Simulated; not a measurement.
The system is SiO2 (Cristobalite).

```
Si O
1.0
     4.98200    0.00000    0.00000
     0.00000    4.98200    0.00000
     0.00000    0.00000    6.96300
Si O
4 8
Cartesian
  3.9805 1.0015 5.2222
  3.4925 3.4925 3.4815
  1.0015 3.9805 1.7408
  1.4895 1.4895 0.0000
  0.5155 1.1951 5.7227
  1.2959 3.0065 0.5004
  4.4665 3.7869 2.2412
  3.6861 1.9755 3.9819
  3.0065 1.2959 6.4626
  3.7869 4.4665 4.7218
  1.9755 3.6861 2.9811
  1.1951 0.5155 1.2403
```

Base run:

* Program: an electronic-structure code
* Functional: LDA
* Potentials or basis: built-in PAW
* Cutoff: 420 eV (not typed: the program's choice for these potentials)
* k mesh: 6 × 6 × 4
* Occupations: fermi-dirac, width 0.05 eV
* Spin: no spin polarisation

Its results: band gap on the k mesh 5.52 eV, direct; pressure 0.0 GPa; largest force 0.152 eV/Å.

Q: The run is repeated on the same cell with these changes: functional from LDA to PBE. What comes out?

A: Band gap on the k mesh 5.76 eV, direct; pressure 6.3 GPa; largest force 0.409 eV/Å.

PBE binds less tightly than LDA, so the same cell stands under more pressure.

Caveats: the cell was measured hot, at 340 K; the PAW data sets come from PBE, with cores solved anew for the run's functional, which leaves a small shift of forces and pressure (some runs).

Wall-clock times with 12 atoms in the input: PBE band structure, 34 s; LDA band structure, 46 s. They ran on 4 threads of Intel Xeon at 2.5 GHz (Skylake/Cascade Lake). The times give a sense of scale, and aren't a controlled comparison. The hosts were shared, and the program was a development build.
